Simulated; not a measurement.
## Mo2N under changes of volume

One of the cells (11.990 Å³/atom); the others are scaled copies at fixed shape and fractional positions:

```
CELL_PARAMETERS angstrom
1.44078 0.83184 5.00210
-1.44078 0.83184 5.00210
0.00000 -1.66367 5.00210
ATOMIC_POSITIONS crystal
Mo 0.75711 0.75711 0.75711
Mo 0.24289 0.24289 0.24289
N 0.00000 0.00000 0.00000
```

The cell comes from a database or a generator and needn't be the stable form of this composition.

* Program: an electronic-structure code
* Functional: PBEsol
* Potentials or basis: built-in PAW
* Cutoff: 420 eV (not typed: the program's choice for these potentials)
* k mesh: 11 × 11 × 11
* Occupations: fermi-dirac, width 0.05 eV
* Spin: no spin polarisation

```csv
volume (Å³/atom),energy over the lowest point (meV/atom),pressure (GPa),largest force (eV/Å)
11.271,20.48,14.8,0.048
11.510,4.50,6.7,0.071
11.750,0.00,-0.5,0.178
11.990,?,?,?
12.230,20.75,-12.8,0.365
12.470,43.97,-18.0,0.446
12.709,74.54,-22.7,0.519
```

Question: What does the run at 11.990 Å³/atom give?

Answer: Energy over the lowest point 5.78 meV/atom; pressure -7.0 GPa; largest force 0.276 eV/Å.

Worked out: A Birch-Murnaghan fit of order 3 (a polynomial in V^(-2/3)) to the other rows has its minimum at 11.73 Å³/atom with B0 = V·E''(V) = 339 GPa and B' = 4.4 at fixed shape and positions, which overstates the stiffness. It gives 5.74 meV/atom at 11.990 Å³/atom, against the run's 5.78, and -dE/dV = -7.0 GPa, against -7.0.

Energies are extrapolated to zero smearing.

Caveats: the PAW data sets come from PBE, with cores solved anew for the run's functional, which leaves a small shift of forces and pressure.

Cost: 7 timed runs behind this (PBEsol single point; inputs of 3 atoms) needed 3.3 to 5.1 s of wall time each (median 3.4 s), on one thread of Intel Xeon at 2.3 GHz. Launch command: `dft run input.yaml --threads 1 --pin off --max-ram 3584MiB --backend cpu --events-out ev --progress --plain --runs-dir out`. The hosts were shared, so the times are rough. The program was a development build.
